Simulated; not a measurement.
# LuH2 (fluorite): zero-pressure volume and bulk modulus with PBEsol + D3(BJ)

One table from this session's results is given with a row withheld; the runs are named, their logs left out.

Method: DFT PBEsol + D3(BJ), scalar-relativistic, plane waves, PAW.

**The starting structure**

The structure is cubic, space group Fm-3m (No. 225). The conventional cell has a = 5.033 Å, b = 5.033 Å, c = 5.033 Å, α = 90.00°, β = 90.00°, γ = 90.00°. Lu (site symmetry m-3m) has 8 H at 2.18 Å as nearest neighbours. Around H (site symmetry -43m) lie 4 Lu at 2.18 Å.

Structure file:

```
CELL_PARAMETERS angstrom
0.00000 2.51650 2.51650
2.51650 0.00000 2.51650
2.51650 2.51650 0.00000
ATOMIC_POSITIONS crystal
Lu 0.00000 0.00000 0.00000
H 0.25000 0.25000 0.25000
H 0.75000 0.75000 0.75000
```

At PBE, an earlier run found -0.67 GPa for this cell of 10.624 Å³/atom (8×8×8 mesh), no gap.

Set-up of the first run:

input.yaml reads:

```yaml
crystal:
  lattice:
    - [0.0, 2.5165015071, 2.5165015071]
    - [2.5165015071, 0.0, 2.5165015071]
    - [2.5165015071, 2.5165015071, 0.0]
  atoms:
    - { symbol: Lu, position: [0.0, 0.0, 0.0] }
    - { symbol: H, position: [0.25, 0.25, 0.25] }
    - { symbol: H, position: [0.75, 0.75, 0.75] }
basis:
  ecutwfc: 420
  ecutrho_ratio: 4
kpoints:
  mp_grid: { grid: [8, 8, 8] }
hamiltonian:
  xc: pbesol
  dispersion: d3bj
scf:
  occupations: { method: gaussian, width: 0.05 }
output:
  forces: true
  stress: true
  eigenvalues: true
```

The run is started by

```console
$ dft run input.yaml --threads 4 --pin off --max-ram 6144MiB --backend cpu --events-out ev --progress --plain --runs-dir out
```

Steps of the session up to this table: At the given cell; Stepping to 10.140 Å³/atom; Stepping to 9.853 Å³/atom; Volume × 0.98 of the new zero; Volume × 1.02 of the new zero; Volume × 0.96 of the new zero; Volume × 1.04 of the new zero.

One of the session's tables, all rows but one given; the rest of the session is left out.

| volume (Å³/atom) | energy (meV/atom) | pressure (GPa) |
| --- | --- | --- |
| 9.459 | 5.32 | 4.53 |
| 9.656 | ? | ? |
| 9.853 | 0.00 | -0.06 |
| 10.050 | 1.32 | -2.04 |
| 10.247 | 4.94 | -3.84 |

Q: Estimate the row for volume (Å³/atom) = 9.656 from the others.

Worked estimate for «energy (meV/atom)». A straight line through the neighbours (9.459, 5.32) and (9.853, 0.00) gives 5.32 + (0.00 − 5.32) × (9.656 − 9.459) / (9.853 − 9.459) = 2.66; a parabola fitted to 3 rows on both sides gives 1.33.

**Answer.** energy (meV/atom): 1.28; pressure (GPa): 2.12. In «energy (meV/atom)» the line misses by +1.38 and the parabola by +0.05.

volume (Å³/atom), energy (meV/atom) and a bar:
```
     9.46        5.3 ##############################
     9.66        1.3 #######
     9.85        0.0 
    10.05        1.3 #######
    10.25        4.9 ############################
```

To keep in mind: Against the measured lattice constant a of LuH2, 5.036 Å (powder; “Stabilization of High‐Pressure Phase of Face‐Centered Cubic Lutetium Trihydride at Ambient Conditions”, 2024, pmc:11304239), the calculated 4.908 Å is off by -2.5 %. 2 values of this kind are on record (5.033 to 5.036 Å); this one was drawn at random, those with a stated uncertainty first.

**Measured values.**

From “Stabilization of High‐Pressure Phase of Face‐Centered Cubic Lutetium Trihydride at Ambient Conditions”, 2024, pmc:11304239, for a powder of LuH2: lattice constant a 5.036 ± 0.001 Å.

Time and hardware: 8 of the runs behind this (inputs of 3 atoms) needed 0.54 to 0.98 s of wall time each (median 0.55 s), on 4 threads of Arm Neoverse V1. Among them: PBE single point, 0.98 s. The hosts were shared with other jobs. The program was a development build.
